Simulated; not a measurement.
ZrS3:

```
CELL_PARAMETERS angstrom
5.17848 0.00000 0.00000
0.00000 3.65162 0.00000
-1.18822 0.00000 9.12082
ATOMIC_POSITIONS crystal
Zr 0.71524 0.25000 0.34821
Zr 0.28476 0.75000 0.65179
S 0.47662 0.75000 0.17619
S 0.52338 0.25000 0.82381
S 0.76214 0.75000 0.55279
S 0.23786 0.25000 0.44721
S 0.12574 0.25000 0.82409
S 0.87426 0.75000 0.17591
```

The cell comes from a database or a generator and needn't be the stable form of this composition.

A run of the program on this cell left the log below. Logs are shortened: lines on timing, memory, paths and dates and some standing lists are left out, and cuts for length are marked.

```text
Warning: RAYON_NUM_THREADS=4 ignored (pool sized by the plan → 4); use --threads N
Zr: projections on atomic orbitals take those of the free atom 1s2 2s2 2p6 3s2 3p6 3d10 4s2 4p6 4d2 5s2, of charge +0.00 (hamiltonian.pseudopotentials.projection_atoms)
S: projections on atomic orbitals take those of the free atom 1s2 2s2 2p6 3s2 3p4, of charge +0.00 (hamiltonian.pseudopotentials.projection_atoms)
LAPW: plane waves up to 8.680 Å⁻¹, error target 1.0e-3 eV per atom; small_component_spin mean_spin; S in spheres of 1.030 Å, 14 of its electrons in bands, Dirac shells []; Zr in spheres of 1.221 Å, 30 of its electrons in bands, Dirac shells [] (how accurate: hamiltonian.pseudopotentials.lapw.basis_error, Limitations)
Engine: dft, x86_64-unknown-linux-gnu
Pseudopotentials: kind: all_electron
Pseudopotential: Zr, LAPW, valence charge 30, lapw/all_electron/scalar/gaussian/Zr, Koelling and Harmon's equation, gaussian nucleus
Pseudopotential: S, LAPW, valence charge 14, lapw/all_electron/scalar/gaussian/S, Koelling and Harmon's equation, gaussian nucleus
Functional definition: PBEsol
  exchange = pbesol_x
  correlation = pbesol_c
Crystal: 8 atoms, lattice volume = 172.474 Å³
[... 59 lines left out ...]
  k-point 1: bands = ["-390.1801", "-390.1801", "-303.3293", "-303.3293", "-303.3196", "-303.3196", "-303.2751", "-303.2751", "-196.9595", "-196.9595", "-196.9460", "-196.9460", "-196.0122", "-196.0122", "-160.7720", "-160.7720", "-160.7543", "-160.7543", "-160.7283", "-160.7283", "-160.7197", "-160.7197", "-160.7193", "-160.7193", "-142.1542", "-142.1542", "-142.1397", "-142.1397", "-141.9570", "-141.9570", "-141.9434", "-141.9434", "-141.9428", "-141.9428", "-141.9290", "-141.9290", "-141.0705", "-141.0705", "-141.0640", "-141.0640", "-141.0554", "-141.0554", "-40.5298", "-40.5267", "-18.7320", "-18.6903", "-18.5790", "-18.5683", "-18.5034", "-18.4750", "-6.9252", "-6.7951", "-4.3046", "-3.2089", "-1.9741", "-1.9451", "2.4463", "2.6488", "2.9075", "3.7591", "4.2560", "4.4861", "4.5849", "5.8087", "6.1033", "6.7124", "7.4204", "7.5267", "7.6414", "7.6785", "7.8213", "7.9345", "9.0411", "9.5902", "11.3000", "11.4185", "11.6203", "11.9511", "12.0692", "12.0861", "12.1845", "13.0416", "13.2672", "13.5567", "13.6644", "13.9566", "14.3722"]
  k-point 2: bands = ["-390.1801", "-390.1801", "-303.3293", "-303.3293", "-303.3196", "-303.3196", "-303.2751", "-303.2751", "-196.9595", "-196.9595", "-196.9460", "-196.9460", "-196.0122", "-196.0122", "-160.7720", "-160.7720", "-160.7543", "-160.7543", "-160.7283", "-160.7283", "-160.7197", "-160.7197", "-160.7193", "-160.7193", "-142.1542", "-142.1542", "-142.1397", "-142.1397", "-141.9570", "-141.9570", "-141.9434", "-141.9434", "-141.9428", "-141.9428", "-141.9290", "-141.9290", "-141.0705", "-141.0705", "-141.0640", "-141.0640", "-141.0554", "-141.0554", "-40.5276", "-40.5248", "-18.7208", "-18.6866", "-18.6174", "-18.6118", "-18.4978", "-18.4722", "-6.8932", "-6.6965", "-4.2592", "-3.2066", "-1.9346", "-1.9136", "2.4683", "2.6014", "3.6179", "3.6777", "3.8767", "4.3152", "4.5934", "5.5706", "5.6255", "6.9371", "7.0852", "7.1291", "7.2807", "7.5121", "7.5881", "7.6696", "9.6509", "10.0049", "11.3767", "11.6155", "11.6848", "11.7556", "11.7776", "12.0434", "12.4116", "12.6569", "13.6567", "13.7269", "14.0932", "14.8168", "15.1229"]
  k-point 31: bands = ["-390.1801", "-390.1801", "-303.3293", "-303.3293", "-303.3196", "-303.3196", "-303.2751", "-303.2751", "-196.9595", "-196.9595", "-196.9460", "-196.9460", "-196.0122", "-196.0122", "-160.7720", "-160.7720", "-160.7543", "-160.7543", "-160.7283", "-160.7283", "-160.7197", "-160.7197", "-160.7193", "-160.7193", "-142.1542", "-142.1542", "-142.1397", "-142.1397", "-141.9570", "-141.9570", "-141.9434", "-141.9434", "-141.9428", "-141.9428", "-141.9290", "-141.9290", "-141.0705", "-141.0705", "-141.0640", "-141.0640", "-141.0554", "-141.0554", "-40.5178", "-40.5176", "-18.7866", "-18.7853", "-18.6646", "-18.6610", "-18.4746", "-18.4726", "-6.4622", "-6.4339", "-3.4946", "-3.3841", "-2.4509", "-2.4288", "3.0558", "3.1885", "4.0880", "4.1937", "4.5893", "4.7004", "4.7555", "4.8685", "5.0785", "5.1423", "6.1494", "6.2571", "6.4611", "6.6576", "7.0723", "7.1273", "10.1191", "10.2040", "11.0234", "11.2204", "11.3461", "11.3617", "11.9450", "12.2067", "12.6748", "12.7439", "13.3208", "13.4974", "14.7883", "15.2426", "15.7103"]
--- Löwdin populations: 8 sites ---
  site symbol       q [e]
     0     Zr     39.2872
     1     Zr     39.2872
     2      S     16.0707
     3      S     16.0707
     4      S     16.3627
     5      S     16.3627
     6      S     16.0647
     7      S     16.0647
  spilling = 0.002440 (of n_electrons = 176.000000)
```

**Question.** What input gives this log?

**Answer.** Single point with PBEsol, no spin polarisation. The files as run (others can give the same):

input.yaml
```yaml
crystal:
  lattice:
    - [5.1784842734, 0.0, 0.0]
    - [0.0, 3.65162466, 0.0]
    - [-1.1882176588, 0.0, 9.120816197]
  atoms:
    - { symbol: Zr, position: [0.71524155, 0.25, 0.34821327] }
    - { symbol: Zr, position: [0.28475845, 0.75, 0.65178673] }
    - { symbol: S, position: [0.47661566, 0.75, 0.17618738] }
    - { symbol: S, position: [0.52338434, 0.25, 0.82381262] }
    - { symbol: S, position: [0.76213642, 0.75, 0.55279375] }
    - { symbol: S, position: [0.23786358, 0.25, 0.44720625] }
    - { symbol: S, position: [0.12573562, 0.25, 0.82409441] }
    - { symbol: S, position: [0.87426438, 0.75, 0.17590559] }
kpoints:
  mp_grid: { grid: [5, 7, 3] }
scf:
  occupations: { method: fermi_dirac, width: 0.05 }
hamiltonian:
  xc: pbesol
  pseudopotentials: { kind: all_electron, lapw: { basis_error: 0.001 } }
output:
  forces: true
  stress: true
  eigenvalues: true
  populations: true
```

Potentials or basis: all-electron LAPW, scalar-relativistic.
Launch:
```sh
$ dft run input.yaml --threads 4 --pin off --max-ram 12288MiB --backend cpu --events-out ev --progress --plain --runs-dir out
```

Caveat: an odd mesh through Γ misses points on the zone boundary, where band edges often lie.

Cost: the PBEsol single point behind this (8 atoms in its input) took 30 s of wall time on 4 threads of AMD EPYC 7R13 (Zen 3), with a peak memory of 1 GiB. The host was shared, and the program was a development build.
